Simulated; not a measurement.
# RuF3 (C2/c): reference runs

Aim: a first look at RuF3 with PBE, on the cell as given and on a disturbed one.

Program: an electronic-structure code. These are calculated values, not measurements. Logs are shortened: lines on timing, memory, paths and dates and some standing lists are left out, and cuts for length are marked.

### 1 Starting point

The structure is monoclinic, space group C2/c (No. 15). Conventional cell: a = 6.199 Å, b = 8.929 Å, c = 6.289 Å, α = 90.00°, β = 101.53°, γ = 90.00°. Ru (site symmetry -1) is surrounded by 4 F at 1.90 to 2.05 Å. F (site symmetry 1) is surrounded by 1 Ru at 1.90 Å. F (site symmetry 2) is surrounded by 2 Ru at 2.05 Å.

The cell comes from a database or a generator and needn't be the stable form of this composition.

### 2 Single point, PBE

input.yaml reads:

```yaml
crystal:
  lattice:
    - [3.0994467041, -4.464347123, 0.0]
    - [3.0994467041, 4.464347123, 0.0]
    - [-1.2574606557, 0.0, 6.1617842583]
  atoms:
    - { symbol: Ru, position: [0.0, 0.0, 0.0] }
    - { symbol: Ru, position: [0.0, 0.0, 0.5] }
    - { symbol: F, position: [0.127323, 0.320499, 0.38406] }
    - { symbol: F, position: [0.852547, 0.147453, 0.75] }
    - { symbol: F, position: [0.679501, 0.872677, 0.11594] }
    - { symbol: F, position: [0.872677, 0.679501, 0.61594] }
    - { symbol: F, position: [0.147453, 0.852547, 0.25] }
    - { symbol: F, position: [0.320499, 0.127323, 0.88406] }
hamiltonian:
  xc: pbe
  pseudopotentials: { kind: paw }
kpoints:
  mp_grid: { grid: [6, 6, 5] }
scf:
  occupations: { method: fermi_dirac, width: 0.05 }
output:
  forces: true
  stress: true
  eigenvalues: true
```

Potentials or basis: built-in PAW.

The run is started by

```bash
$ dft run input.yaml --threads 4 --pin off --max-ram 10240MiB --backend cpu --events-out ev --progress --plain --runs-dir out
```

The program printed:

```text
Warning: RAYON_NUM_THREADS=4 ignored (pool sized by the plan → 4); use --threads N
Engine: dft, x86_64-unknown-linux-gnu
Pseudopotentials: kind: paw
Pseudopotential: Ru, paw, valence charge 16, recommended cutoff 420 eV (normal), Ru.paw
Pseudopotential: F, paw, valence charge 7, recommended cutoff 420 eV (normal), F.paw
Functional definition: PBE
  parameter kappa = 0.804
  parameter beta = 0.06672455060314922
  exchange = pbe_x(kappa = kappa, mu = beta*pi^2/3)
  correlation = pbe_c(beta = beta)
Crystal: 8 atoms, lattice volume = 170.521 Å³
Basis set: ecut = 420 eV, 3307 PW (Γ), exchange–correlation on 80×80×90 points (8 copies of the dense FFT grid, shifted against one another)
Bands: 45, of which v1, the nominal top of the filled ones, is band 37 counted from 1 (36 counted from 0)
Symmetry: 4 space group operations
Space group: C2/c (ITA 15), of the structure as read, at distance tolerance 5.5e-5 Å
k-points: 55 of 180
Non-local potential: Ru, projectors of the file, l = 0: 3, l = 1: 2, l = 2: 2, l = 3: 1
Non-local potential: F, projectors of the file, l = 0: 2, l = 1: 2, l = 2: 1
PAW form: soft (Blöchl's): semilocal exchange-correlation on the pseudo side does not see the compensation charge
PAW one-centre angular grid: Ru, 590 points (default); XC on 64 Gauss nodes
PAW one-centre angular grid: F, 110 points (default); XC on 64 Gauss nodes
Initial density: superposition of atomic densities (neutral atoms: chi_scale 0, normalization atom), corrected by the library's trained network
Initial wavefunctions: pseudopotential atomic-orbital guess
Functional: x = pbe(κ = 0.804, μ = 0.2195149727645171), c = pbe(β = 0.06672455060314922)
SCF iter   1: F=—  HF=-16599.618595 eV  |F-HF|=—  |Δ(HF+E_count)|=         —  Δρ=3.50e-2  dr2=7.01e-1  ethr=1.77e-3  ⟨swp⟩=6.2  Hψ=9424  notcnv=0  defer=3
preconditioner: auto → LDOS  [metal: Δε(μ)=0.002 eV  Ē_g=11.192 eV  σ=0.050 eV  W_gap=0.01  n_scr=34 (ndim 8)  ℏωp=21.7 eV  f_vac=0.405  D(μ)=23.08/eV (n_scr^D=346)  β→1.0]
SCF iter   2: F=—  HF=-16600.498217 eV  |F-HF|=—  |Δ(HF+E_count)|=   8.80e-1  Δρ=9.74e-2  dr2=5.68e0  ethr=9.47e-4  ⟨swp⟩=2.3  Hψ=5349  notcnv=0  defer=55  recentre
SCF iter   3: F=—  HF=-16599.530129 eV  |F-HF|=—  |Δ(HF+E_count)|=   9.68e-1  Δρ=9.09e-3  dr2=3.52e-2  ethr=9.47e-4  ⟨swp⟩=2.0  Hψ=4841  notcnv=0  defer=55
SCF iter   4: F=—  HF=-16599.531942 eV  |F-HF|=—  |Δ(HF+E_count)|=   1.81e-3  Δρ=9.38e-3  dr2=5.15e-2  ethr=4.76e-5  ⟨swp⟩=2.9  Hψ=5083  notcnv=0  defer=55
SCF iter   5: F=—  HF=-16599.526414 eV  |F-HF|=—  |Δ(HF+E_count)|=   5.53e-3  Δρ=4.06e-3  dr2=1.08e-2  ethr=4.76e-5  ⟨swp⟩=1.0  Hψ=2420  notcnv=0  defer=55
SCF iter   6: F=—  HF=-16599.525359 eV  |F-HF|=—  |Δ(HF+E_count)|=   1.06e-3  Δρ=1.99e-3  dr2=2.67e-3  ethr=1.46e-5  ⟨swp⟩=1.0  Hψ=2420  notcnv=0  defer=55
SCF iter   7: F=—  HF=-16599.525107 eV  |F-HF|=—  |Δ(HF+E_count)|=   2.52e-4  Δρ=5.04e-4  dr2=3.31e-4  ethr=3.61e-6  ⟨swp⟩=1.0  Hψ=2420  notcnv=0  defer=55
SCF iter   8: F=—  HF=-16599.525104 eV  |F-HF|=—  |Δ(HF+E_count)|=   2.98e-6  Δρ=3.89e-4  dr2=2.12e-4  ethr=4.47e-7  ⟨swp⟩=1.0  Hψ=2420  notcnv=0  defer=55
SCF iter   9: F=—  HF=-16599.525088 eV  |F-HF|=—  |Δ(HF+E_count)|=   1.62e-5  Δρ=2.37e-4  dr2=5.02e-5  ethr=2.87e-7  ⟨swp⟩=1.0  Hψ=2420  notcnv=0  defer=55
SCF iter  10: F=—  HF=-16599.525149 eV  |F-HF|=—  |Δ(HF+E_count)|=   6.12e-5  Δρ=1.04e-4  dr2=6.84e-6  ethr=6.78e-8  ⟨swp⟩=1.0  Hψ=2420  notcnv=0  defer=55
SCF iter  11: F=—  HF=-16599.525151 eV  |F-HF|=—  |Δ(HF+E_count)|=   2.16e-6  Δρ=4.32e-5  dr2=1.91e-6  ethr=9.24e-9  ⟨swp⟩=2.0  Hψ=3602  notcnv=0  defer=55
SCF iter  12: F=—  HF=-16599.525152 eV  |F-HF|=—  |Δ(HF+E_count)|=   8.80e-7  Δρ=3.41e-5  dr2=8.28e-7  ethr=2.58e-9  ⟨swp⟩=1.4  Hψ=2440  notcnv=0  defer=55
SCF iter  13: F=—  HF=-16599.525152 eV  |F-HF|=—  |Δ(HF+E_count)|=   3.23e-7  Δρ=1.23e-5  dr2=2.21e-7  ethr=1.12e-9  ⟨swp⟩=1.0  Hψ=2421  notcnv=0  defer=55
SCF iter  14: F=—  HF=-16599.525152 eV  |F-HF|=—  |Δ(HF+E_count)|=   5.12e-8  Δρ=8.52e-6  dr2=1.21e-7  ethr=1.35e-10  ⟨swp⟩=9.1  Hψ=8406  notcnv=0
SCF iter  15: F=-16599.525152 eV  HF=-16599.525152 eV  |F-HF|=3.94e-8  |Δ(HF+E_count)|=   6.22e-9  Δρ=7.69e-6  dr2=5.73e-8  ethr=1.35e-10  ⟨swp⟩=3.3  Hψ=7080  notcnv=0
SCF 1 converged in 15 iterations: F = -16599.525152 eV  dr2 = 5.73e-8
SCF converged after 15 iterations
Free energy (F): -16599.525152 eV
Harris-Foulkes:  -16599.525152 eV  (|F-HF|=3.94e-8)
Internal energy: -16599.308156 eV  (E = F + TS)
E sigma→0 (E₀):  -16599.416654 eV
Entropy (-TS):   -0.216996 eV (-27.125 meV/atom)
Fermi energy:    1.363254 eV
--- Per-component energies (eV) ---
  E_band       = -1163.302142
  E_kinetic    = 2241.741021
  E_local      = -11339.287075  (includes V_loc(G=0)·N_el)
  E_nonlocal   = 1134.827843
  E_hartree    = 4354.253265
  E_xc         = -844.970611
  E_vxc        = -1071.734992  (∫ρ·V_xc dr)
  E_paw        = -8123.124803  (= ΣΔE_a)
  E_vpaw       = -837.361257  (= ΣTr[D̂ρ^β])
  E_aug_tail   = 0.011775  (compensation charges beyond the density's cutoff)
  E_ewald      = -4022.759572
  E_smearing   = -0.216996  (= −TS)
  E_closure    = -0.000000  (closes the sum)
  Σ components = -16599.525152   (vs F -16599.525152, Δ=0.00e0)
--- Forces (eV/Å), atoms counted from 1 ---
  atom   1  Ru     0.00000000     0.00000000     0.00000000
  atom   2  Ru     0.00000000     0.00000000     0.00000000
  atom   3  F     -0.19775067    -0.18720872    -0.32381215
  atom   4  F      0.00000000    -0.63347352     0.00000000
  atom   5  F      0.19775067    -0.18720872     0.32381215
  atom   6  F      0.19775067     0.18720872     0.32381215
  atom   7  F      0.00000000     0.63347352    -0.00000000
  atom   8  F     -0.19775067     0.18720872    -0.32381215
  max |Σ_I F_I| component: 2.78e-17 eV/Å
--- Stress (GPa, compression-positive) ---
       -0.904419       0.000000      -0.566499
        0.000000      -1.790845       0.000000
       -0.566486       0.000000      -5.941383
  P = ⅓ Tr σ = -2.8789 GPa (-28.789 kbar)
--- Band table (eV; the first three rows and the last of 55) ---
  k-point 0: bands = ["-71.7285", "-71.7206", "-42.2311", "-42.1767", "-41.7018", "-41.6324", "-41.3098", "-41.2917", "-22.2856", "-21.9287", "-21.6958", "-21.6526", "-21.2666", "-21.2302", "-5.4810", "-5.3106", "-4.8105", "-4.7425", "-4.3647", "-3.8300", "-3.8229", "-3.7655", "-3.3298", "-3.0380", "-3.0297", "-3.0076", "-2.7336", "-2.6648", "-2.4052", "-2.3026", "-2.1405", "-2.0815", "0.4233", "0.8855", "0.9843", "1.2605", "1.3554", "1.4274", "1.5267", "1.7970", "3.8550", "4.3476", "5.8948", "9.4084", "9.7193"]
  k-point 1: bands = ["-71.7277", "-71.7213", "-42.2253", "-42.1812", "-41.6957", "-41.6395", "-41.3084", "-41.2937", "-22.2530", "-21.9654", "-21.6897", "-21.6534", "-21.2643", "-21.2346", "-5.3922", "-5.2176", "-4.8298", "-4.7355", "-4.3315", "-3.9783", "-3.9143", "-3.7364", "-3.4775", "-3.1110", "-3.0463", "-2.8821", "-2.6851", "-2.6738", "-2.3529", "-2.3527", "-2.1495", "-2.0939", "0.5514", "0.9249", "1.0606", "1.2692", "1.3297", "1.4041", "1.4936", "1.7229", "3.9080", "4.2911", "6.0430", "8.4822", "10.1758"]
  k-point 2: bands = ["-71.7258", "-71.7233", "-42.2106", "-42.1938", "-41.6791", "-41.6576", "-41.3043", "-41.2987", "-22.1667", "-22.0574", "-21.6749", "-21.6603", "-21.2568", "-21.2453", "-5.1655", "-4.9930", "-4.9230", "-4.7766", "-4.3151", "-4.2446", "-3.9533", "-3.7611", "-3.5453", "-3.3330", "-3.0289", "-2.9245", "-2.5901", "-2.5601", "-2.3923", "-2.3215", "-2.1572", "-2.1250", "0.8110", "0.9610", "1.2327", "1.2954", "1.3019", "1.3513", "1.4187", "1.5292", "4.0276", "4.1641", "6.5355", "7.3903", "10.3824"]
  k-point 54: bands = ["-71.7258", "-71.7233", "-42.2107", "-42.1939", "-41.6791", "-41.6576", "-41.3043", "-41.2988", "-22.1453", "-22.0406", "-21.6600", "-21.6388", "-21.2998", "-21.2850", "-5.1296", "-5.0436", "-4.7411", "-4.7149", "-4.2881", "-4.2806", "-3.8241", "-3.6155", "-3.5876", "-3.3794", "-2.9421", "-2.8944", "-2.7615", "-2.6945", "-2.4250", "-2.3898", "-2.2974", "-2.2613", "0.8036", "0.9556", "1.2292", "1.2927", "1.3173", "1.3587", "1.4283", "1.5473", "3.8912", "4.1044", "8.2680", "8.2755", "8.8046"]
```

Run time: 5.7 s. Hardware: 4 threads of Intel Xeon Platinum 8488C (Sapphire Rapids), shared host; peak memory 0.7 GiB.

What came out:

```
Free energy            : -16599.5252 eV
Pressure               : -2.9 GPa
Largest force          : 0.633 eV/Å
Band gap on the k mesh : none (metal or under the smearing width)
```

Forces in eV/Å, atoms in the order of the input:
```
Ru   0.000  0.000  0.000
Ru   0.000  0.000  0.000
F   -0.198 -0.187 -0.324
F    0.000 -0.633  0.000
F    0.198 -0.187  0.324
F    0.198  0.187  0.324
F    0.000  0.633  0.000
F   -0.198  0.187 -0.324
```

Levels at points of the mesh, in eV from the Fermi level:
| k point | band 33 | band 34 | band 35 | band 36 | band 37 | band 38 | band 39 | band 40 | band 41 | band 42 |
| --- | --- | --- | --- | --- | --- | --- | --- | --- | --- | --- |
| (0.00, 0.00, 0.00) | -0.94 | -0.48 | -0.38 | -0.10 | -0.01 | 0.06 | 0.16 | 0.43 | 2.49 | 2.98 |
| (0.00, -0.50, 0.00) | -0.94 | -0.49 | -0.39 | -0.09 | -0.01 | 0.05 | 0.21 | 0.46 | 2.43 | 3.00 |
| (-0.50, -0.50, 0.00) | -0.94 | -0.49 | -0.38 | -0.07 | 0.00 | 0.06 | 0.18 | 0.50 | 2.36 | 3.07 |

Caveat: the pressure holds a Pulay correction of +0.5 GPa for the finite cutoff.

### 3 Single point, PBE (atoms moved at random, drawn with an rms of 0.05 Å)

input.yaml reads:

```yaml
crystal:
  lattice:
    - [3.0994467041, -4.464347123, 0.0]
    - [3.0994467041, 4.464347123, 0.0]
    - [-1.2574606557, 0.0, 6.1617842583]
  atoms:
    - { symbol: Ru, position: [0.010085, 0.000708, -0.00543] }
    - { symbol: Ru, position: [-0.012546, 0.000756, 0.493724] }
    - { symbol: F, position: [0.123375, 0.316619, 0.385282] }
    - { symbol: F, position: [0.85288, 0.145675, 0.747592] }
    - { symbol: F, position: [0.674934, 0.870646, 0.118477] }
    - { symbol: F, position: [0.865304, 0.685155, 0.619181] }
    - { symbol: F, position: [0.140808, 0.848546, 0.241577] }
    - { symbol: F, position: [0.321314, 0.130568, 0.886613] }
hamiltonian:
  xc: pbe
  pseudopotentials: { kind: paw }
kpoints:
  mp_grid: { grid: [6, 6, 5] }
scf:
  occupations: { method: fermi_dirac, width: 0.05 }
output:
  forces: true
  stress: true
  eigenvalues: true
```

Potentials or basis: built-in PAW.

The run is started by

```bash
$ dft run input.yaml --threads 4 --pin off --max-ram 10240MiB --backend cpu --events-out ev --progress --plain --runs-dir out
```

Run time: 16 s. Hardware: 4 threads of Intel Xeon Platinum 8488C (Sapphire Rapids), shared host; peak memory 0.81 GiB.

The run converged. Its results:

```yaml
Free_energy: -16599.4309 eV
Pressure: -2.1 GPa
Largest_force: 2.468 eV/Å
Band_gap_on_the_k_mesh: none (metal or under the smearing width)
```

Forces on the atoms (eV/Å):
```
Ru  -2.070  1.219  0.562
Ru  -0.767 -0.539 -0.025
F    0.417  0.145 -0.610
F    0.047 -0.403  0.067
F    1.160 -0.682  0.104
F    0.218  0.142  0.250
F    0.030  0.567  0.235
F    0.964 -0.449 -0.583
```

Stress tensor (GPa, compression positive):
```
 0.14  0.40 -0.99
 0.40 -1.12 -0.37
-0.99 -0.37 -5.42
```

Levels at points of the mesh, in eV from the Fermi level:
```tsv
k point	band 35	band 36	band 37	band 38	band 39	band 40
(0.00, 0.00, 0.00)	-0.37	-0.11	-0.01	0.06	0.16	0.45
(0.00, -0.50, 0.00)	-0.38	-0.10	-0.01	0.05	0.21	0.48
(-0.50, 0.00, 0.00)	-0.38	-0.09	-0.01	0.05	0.21	0.48
(-0.50, -0.50, 0.00)	-0.37	-0.08	0.00	0.06	0.18	0.52
```

Caveat: the pressure holds a Pulay correction of +0.5 GPa for the finite cutoff.
